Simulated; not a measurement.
## PbO (Litharge): the effect of target pressure

Crystal: PbO (Litharge).

```
CELL_PARAMETERS angstrom
3.99000 0.00000 0.00000
0.00000 3.99000 0.00000
0.00000 0.00000 5.01000
ATOMIC_POSITIONS crystal
Pb 0.50000 0.00000 0.76000
Pb 0.00000 0.50000 0.24000
O 0.50000 0.50000 0.00000
O 0.00000 0.00000 0.00000
```

Alike in all runs:

| Quantity | Value |
| --- | --- |
| Program | unnamed code |
| Task | relaxation of cell and atoms |
| Functional | PBEsol |
| Potentials or basis | all-electron LAPW, scalar-relativistic |
| Basis error allowed | 0.002 eV/atom |
| k mesh | 7 × 7 × 6 |
| Occupations | fermi-dirac, width 0.05 eV |
| Spin | no spin polarisation |

Each run relaxes the cell or the atoms first.

Task: One run gave: relaxed volume 13.67 Å³/atom. Which target pressure did it use?
A. 5 GPa
B. 20 GPa
C. 30 GPa
D. 10 GPa
E. 0 GPa

Result: C.

```csv
target pressure,relaxed volume (Å³/atom)
0 GPa,20.20
5 GPa,17.42
10 GPa,16.14
20 GPa,14.60
30 GPa,13.67
```

Caveats: the volume moved by over 15 % (some runs).

Cost: 5 timed runs behind this (PBEsol cell relaxation; inputs of 4 atoms) needed 55 s to 2.1 min of wall time each (median 92 s), on 2 threads of Intel Xeon 6975P-C (Granite Rapids). The hosts were shared, and the program was a development build.
